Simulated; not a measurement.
# RbZn4As3: the band gap up the ladder of functionals

An exercise on one series of results from a longer session: the logs are not shown, and one member is left open.

The runs shown are made with an electronic-structure code. PAW datasets, plane waves. No spin polarisation and no zero-point or thermal motion.

## Starting point

The cell was relaxed beforehand with r2SCAN.

The symmetry is P4/mmm (No. 123, tetragonal); a = 4.149 Å, c = 10.431 Å in the conventional setting, 22.45 Å³ an atom. Around Rb lie 8 As at 3.67 Å and 8 Zn at 4.13 Å and 4 Rb at 4.15 Å; around Zn lie 4 As at 2.49–2.64 Å; around As lie 4 Zn at 2.49 Å and 4 Rb at 3.67 Å; around As lie 8 Zn at 2.64 Å.

Coordinates:

```cif
data_structure
_symmetry_space_group_name_H-M 'P 1'
_symmetry_Int_Tables_number 1
_cell_length_a 4.1493
_cell_length_b 4.1493
_cell_length_c 10.4311
_cell_angle_alpha 90.000
_cell_angle_beta 90.000
_cell_angle_gamma 90.000
_cell_volume 179.59
loop_
_atom_site_label
_atom_site_type_symbol
_atom_site_fract_x
_atom_site_fract_y
_atom_site_fract_z
_atom_site_occupancy
Rb1 Rb 0.00000 0.00000 0.50000 1
Zn1 Zn 0.00000 0.50000 0.15716 1
Zn2 Zn 0.50000 0.00000 0.15716 1
Zn3 Zn 0.00000 0.50000 0.84284 1
Zn4 Zn 0.50000 0.00000 0.84284 1
As1 As 0.50000 0.50000 0.28866 1
As2 As 0.50000 0.50000 0.71134 1
As3 As 0.00000 0.00000 0.00000 1
```

Set-up of the first run:

input.yaml reads:

```yaml
crystal:
  lattice:
    - [4.1493408842, 0.0, 0.0]
    - [0.0, 4.1493408842, 0.0]
    - [0.0, 0.0, 10.4311485343]
  atoms:
    - { symbol: Rb, position: [0.0, 0.0, 0.5] }
    - { symbol: Zn, position: [0.0, 0.5, 0.1571601484] }
    - { symbol: Zn, position: [0.5, 0.0, 0.1571601484] }
    - { symbol: Zn, position: [0.0, 0.5, 0.8428398516] }
    - { symbol: Zn, position: [0.5, 0.0, 0.8428398516] }
    - { symbol: As, position: [0.5, 0.5, 0.288657768] }
    - { symbol: As, position: [0.5, 0.5, 0.711342232] }
    - { symbol: As, position: [0.0, 0.0, 0.0] }
kpoints:
  mp_grid: { grid: [6, 6, 4] }
  band_path:
    path:
      - [[0.0, 0.0, 0.0], [6.063999026407e-52, 0.5, 0.0], [0.5, 0.5, 0.0], [0.0, 0.0, 0.0], [0.0, 0.0, 0.5], [6.063999026407e-52, 0.5, 0.5], [0.5, 0.5, 0.5], [0.0, 0.0, 0.5]]
      - [[6.063999026407e-52, 0.5, 0.0], [6.063999026407e-52, 0.5, 0.5]]
      - [[0.5, 0.5, 0.0], [0.5, 0.5, 0.5]]
    npoints: 10
hamiltonian:
  xc: pbe
scf:
  occupations: { method: fermi_dirac, width: 0.02 }
  n_extra_bands: 6
output:
  forces: true
  stress: true
  eigenvalues: true
  write_density: true
  write_potential: true
  elf: true
  volumetric_format: npy
```

Steps of the session up to this table: PBE band path; r2SCAN at the same geometry; Single point with HSE06; PBE+SOC.

One of the session's tables, all rows but one given; the rest of the session is left out.

```
  level  gap (eV)
    PBE     -0.02
 r2SCAN         ?
  HSE06      0.70
PBE+SOC      0.05
```

Estimate the missing values for r2SCAN.

**Answer.** gap (eV): 0.29. In the column «gap (eV)» it lies between PBE+SOC (0.05) and HSE06 (0.70).

Meshes: PBE 6×6×4, r2SCAN 6×6×4, HSE06 4×4×2, PBE+SOC 6×6×4

What this shows: PBE finds no gap, while PBE+SOC, r2SCAN, HSE06 open one of up to 0.70 eV: the level of theory decides whether this is called a metal.

To keep in mind: Warnings in the runs' records: stress exchange threshold loose, stress scf threshold loose.
